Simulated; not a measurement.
Input, command and steps of a relaxation.

```yaml
crystal:
  lattice:
    - [6.0305, -2.418, 0.0]
    - [6.0305, 2.418, 0.0]
    - [-1.35689, 0.0, 5.20918]
  atoms:
    - { symbol: Sb, position: [0.0, 0.5, 0.5] }
    - { symbol: Sb, position: [0.5, 0.0, 0.0] }
    - { symbol: Sb, position: [0.7149, 0.2851, 0.75] }
    - { symbol: Sb, position: [0.2851, 0.7149, 0.25] }
    - { symbol: O, position: [0.1401, 0.2435, 0.1746] }
    - { symbol: O, position: [0.7565, 0.8599, 0.3254] }
    - { symbol: O, position: [0.8599, 0.7565, 0.8254] }
    - { symbol: O, position: [0.2435, 0.1401, 0.6746] }
    - { symbol: O, position: [0.6817, 0.5061, 0.4649] }
    - { symbol: O, position: [0.4939, 0.3183, 0.0351] }
    - { symbol: O, position: [0.3183, 0.4939, 0.5351] }
    - { symbol: O, position: [0.5061, 0.6817, 0.9649] }
basis:
  ecutwfc: 420
kpoints:
  mp_grid: { grid: [4, 4, 4] }
hamiltonian:
  xc: pbe
scf:
  occupations: { method: gaussian, width: 0.1 }
  lower_state_search: "off"
output:
  forces: true
  stress: true
  eigenvalues: true
relax:
  adjacent_minimum: "off"
  f_tol: 0.04
  max_steps: 70
  cell: { stress_tol: 0.4 }
```

```bash
dft run input.yaml --threads 1 --pin off --max-ram 2560MiB --backend cpu --events-out ev --progress --plain --runs-dir out
```

The calculation used DFT PBE, scalar-relativistic, plane waves, PAW.

Of 8 frames 8 are shown, positions in Å and forces in eV/Å; the SCF threshold varies from step to step. Steps run on the plane waves of an earlier cell, with a Pulay correction in the pressure. The basis is chosen afresh for the last frame, the zero of the energies, and at times for earlier ones too; energy and pressure step there, also at an unchanged geometry. Here that happened at step 6 (-4 meV/atom, 0.5 GPa); the frames before carry an error of that size.

```xyz
12
Lattice="6.0305 -2.4180 0.0000 6.0305 2.4180 0.0000 -1.3569 0.0000 5.2092" Properties=species:S:1:pos:R:3:forces:R:3 pbc="T T T" step=1 free_energy_over_end_meV_per_atom=22.65 pressure_GPa=9.75
Sb    2.3368    1.2090    2.6046    0.0000    0.0000    0.0000
Sb    3.0152   -1.2090    0.0000    0.0000    0.0000    0.0000
Sb    5.0128   -1.0393    3.9069    0.0000   -0.7704    0.0000
Sb    5.6913    1.0393    1.3023    0.0000    0.7704    0.0000
O     2.0764    0.2500    0.9095   -0.4183    0.1837   -0.2090
O     9.3062    0.2500    1.6951    0.4183    0.1837    0.2090
O     8.6277   -0.2500    4.2997    0.4183   -0.1837    0.2090
O     1.3979   -0.2500    3.5141   -0.4183   -0.1837   -0.2090
O     6.5322   -0.4246    2.4217   -0.1752   -0.0888    0.0669
O     4.8503   -0.4246    0.1828    0.1752   -0.0888   -0.0669
O     4.1719    0.4246    2.7874    0.1752    0.0888   -0.0669
O     5.8538    0.4246    5.0263   -0.1752    0.0888    0.0669
12
Lattice="6.1434 -2.4816 0.0312 6.1434 2.4816 0.0312 -1.3553 0.0000 5.3202" Properties=species:S:1:pos:R:3:forces:R:3 pbc="T T T" step=2 free_energy_over_end_meV_per_atom=7.87 pressure_GPa=-0.12
Sb    2.3941    1.2408    2.6757    0.0000    0.0000    0.0000
Sb    3.0717   -1.2408    0.0156    0.0000    0.0000    0.0000
Sb    5.1269   -1.0233    4.0214    0.0000   -0.1820    0.0000
Sb    5.8046    1.0233    1.3613    0.0000    0.1820    0.0000
O     2.1322    0.2355    0.9692   -0.2314    0.0239   -0.0616
O     9.4769    0.2355    1.7534    0.2314    0.0239    0.0616
O     8.7993   -0.2355    4.4135    0.2314   -0.0239    0.0616
O     1.4546   -0.2355    3.6293   -0.2314   -0.0239   -0.0616
O     6.6716   -0.4463    2.5070   -0.2266    0.0166    0.0059
O     4.9376   -0.4463    0.2156    0.2266    0.0166   -0.0059
O     4.2599    0.4463    2.8757    0.2266   -0.0166   -0.0059
O     5.9939    0.4463    5.1671   -0.2266   -0.0166    0.0059
12
Lattice="6.1223 -2.4601 0.0263 6.1223 2.4601 0.0263 -1.3548 0.0000 5.3300" Properties=species:S:1:pos:R:3:forces:R:3 pbc="T T T" step=3 free_energy_over_end_meV_per_atom=4.79 pressure_GPa=-0.01
Sb    2.3837    1.2301    2.6782    0.0000    0.0000    0.0000
Sb    3.0611   -1.2301    0.0132    0.0000    0.0000    0.0000
Sb    5.1062   -1.0450    4.0238    0.0000   -0.0081    0.0000
Sb    5.7836    1.0450    1.3588    0.0000    0.0081    0.0000
O     2.0966    0.2372    0.9640   -0.0950   -0.0127   -0.0212
O     9.4705    0.2372    1.7536    0.0950   -0.0127    0.0212
O     8.7931   -0.2372    4.4186    0.0950    0.0127    0.0212
O     1.4192   -0.2372    3.6290   -0.0950    0.0127   -0.0212
O     6.6337   -0.4371    2.5051    0.0480   -0.0478    0.0594
O     4.9334   -0.4371    0.2126   -0.0480   -0.0478   -0.0594
O     4.2560    0.4371    2.8775   -0.0480    0.0478   -0.0594
O     5.9563    0.4371    5.1701    0.0480    0.0478    0.0594
12
Lattice="6.1201 -2.4603 0.0249 6.1201 2.4603 0.0249 -1.3556 0.0000 5.3208" Properties=species:S:1:pos:R:3:forces:R:3 pbc="T T T" step=4 free_energy_over_end_meV_per_atom=4.34 pressure_GPa=0.10
Sb    2.3823    1.2302    2.6728    0.0000    0.0000    0.0000
Sb    3.0600   -1.2302    0.0124    0.0000    0.0000    0.0000
Sb    5.1034   -1.0466    4.0155    0.0000   -0.0409    0.0000
Sb    5.7812    1.0466    1.3551    0.0000    0.0409    0.0000
O     2.0825    0.2342    0.9599   -0.0212   -0.0029    0.0122
O     9.4799    0.2342    1.7502    0.0212   -0.0029   -0.0122
O     8.8021   -0.2342    4.4106    0.0212    0.0029   -0.0122
O     1.4048   -0.2342    3.6203   -0.0212    0.0029    0.0122
O     6.6314   -0.4369    2.5027    0.0564   -0.0113    0.0337
O     4.9310   -0.4369    0.2075   -0.0564   -0.0113   -0.0337
O     4.2532    0.4369    2.8679   -0.0564    0.0113   -0.0337
O     5.9537    0.4369    5.1631    0.0564    0.0113    0.0337
12
Lattice="6.1047 -2.4633 0.0326 6.1047 2.4633 0.0326 -1.3455 0.0000 5.3374" Properties=species:S:1:pos:R:3:forces:R:3 pbc="T T T" step=5 free_energy_over_end_meV_per_atom=4.23 pressure_GPa=0.04
Sb    2.3796    1.2317    2.6850    0.0000    0.0000    0.0000
Sb    3.0524   -1.2317    0.0163    0.0000    0.0000    0.0000
Sb    5.0956   -1.0495    4.0356    0.0000   -0.0310    0.0000
Sb    5.7684    1.0495    1.3669    0.0000    0.0310    0.0000
O     2.0607    0.2096    0.9909   -0.0044   -0.0188   -0.0111
O     9.4760    0.2096    1.7429    0.0044   -0.0188    0.0111
O     8.8033   -0.2096    4.4116    0.0044    0.0188    0.0111
O     1.3879   -0.2096    3.6596   -0.0044    0.0188   -0.0111
O     6.6243   -0.4246    2.5247    0.0056   -0.0228    0.0152
O     4.9124   -0.4246    0.2091   -0.0056   -0.0228   -0.0152
O     4.2397    0.4246    2.8778   -0.0056    0.0228   -0.0152
O     5.9516    0.4246    5.1934    0.0056    0.0228    0.0152
12
Lattice="6.1047 -2.4633 0.0326 6.1047 2.4633 0.0326 -1.3455 0.0000 5.3374" Properties=species:S:1:pos:R:3:forces:R:3 pbc="T T T" step=6 free_energy_over_end_meV_per_atom=0.20 pressure_GPa=0.50
Sb    2.3796    1.2317    2.6850    0.0000    0.0000    0.0000
Sb    3.0524   -1.2317    0.0163    0.0000    0.0000    0.0000
Sb    5.0956   -1.0495    4.0356    0.0000   -0.0331    0.0000
Sb    5.7684    1.0495    1.3669    0.0000    0.0331    0.0000
O     2.0607    0.2096    0.9909   -0.0054   -0.0201   -0.0117
O     9.4760    0.2096    1.7429    0.0054   -0.0201    0.0117
O     8.8033   -0.2096    4.4116    0.0054    0.0201    0.0117
O     1.3879   -0.2096    3.6596   -0.0054    0.0201   -0.0117
O     6.6243   -0.4246    2.5247    0.0056   -0.0244    0.0159
O     4.9124   -0.4246    0.2091   -0.0056   -0.0244   -0.0159
O     4.2397    0.4246    2.8778   -0.0056    0.0244   -0.0159
O     5.9516    0.4246    5.1934    0.0056    0.0244    0.0159
12
Lattice="6.1107 -2.4631 0.0479 6.1107 2.4631 0.0479 -1.3336 0.0000 5.3577" Properties=species:S:1:pos:R:3:forces:R:3 pbc="T T T" step=7 free_energy_over_end_meV_per_atom=0.29 pressure_GPa=0.15
Sb    2.3886    1.2316    2.7028    0.0000    0.0000    0.0000
Sb    3.0554   -1.2316    0.0239    0.0000    0.0000    0.0000
Sb    5.1105   -1.0483    4.0662    0.0000    0.0181    0.0000
Sb    5.7773    1.0483    1.3873    0.0000   -0.0181    0.0000
O     2.0566    0.1841    1.0256   -0.0065   -0.0028   -0.0073
O     9.4981    0.1841    1.7490    0.0065   -0.0028    0.0073
O     8.8313   -0.1841    4.4278    0.0065    0.0028    0.0073
O     1.3898   -0.1841    3.7045   -0.0065    0.0028   -0.0073
O     6.6384   -0.4225    2.5516    0.0073    0.0038   -0.0007
O     4.9163   -0.4225    0.2230   -0.0073    0.0038    0.0007
O     4.2495    0.4225    2.9019   -0.0073   -0.0038    0.0007
O     5.9716    0.4225    5.2305    0.0073   -0.0038   -0.0007
12
Lattice="6.1107 -2.4631 0.0479 6.1107 2.4631 0.0479 -1.3336 0.0000 5.3577" Properties=species:S:1:pos:R:3:forces:R:3 pbc="T T T" step=8 free_energy_over_end_meV_per_atom=0.00 pressure_GPa=0.16
Sb    2.3886    1.2316    2.7028    0.0000    0.0000    0.0000
Sb    3.0554   -1.2316    0.0239    0.0000    0.0000    0.0000
Sb    5.1105   -1.0483    4.0662    0.0000    0.0182    0.0000
Sb    5.7773    1.0483    1.3873    0.0000   -0.0182    0.0000
O     2.0566    0.1841    1.0256   -0.0065   -0.0031   -0.0076
O     9.4981    0.1841    1.7490    0.0065   -0.0031    0.0076
O     8.8313   -0.1841    4.4278    0.0065    0.0031    0.0076
O     1.3898   -0.1841    3.7045   -0.0065    0.0031   -0.0076
O     6.6384   -0.4225    2.5516    0.0074    0.0037   -0.0007
O     4.9163   -0.4225    0.2230   -0.0074    0.0037    0.0007
O     4.2495    0.4225    2.9019   -0.0074   -0.0037    0.0007
O     5.9716    0.4225    5.2305    0.0074   -0.0037   -0.0007
```

Time: 100 s on 1 thread of Arm Neoverse V2, on a shared host, peak memory 0.53 GiB.

The k mesh is coarse.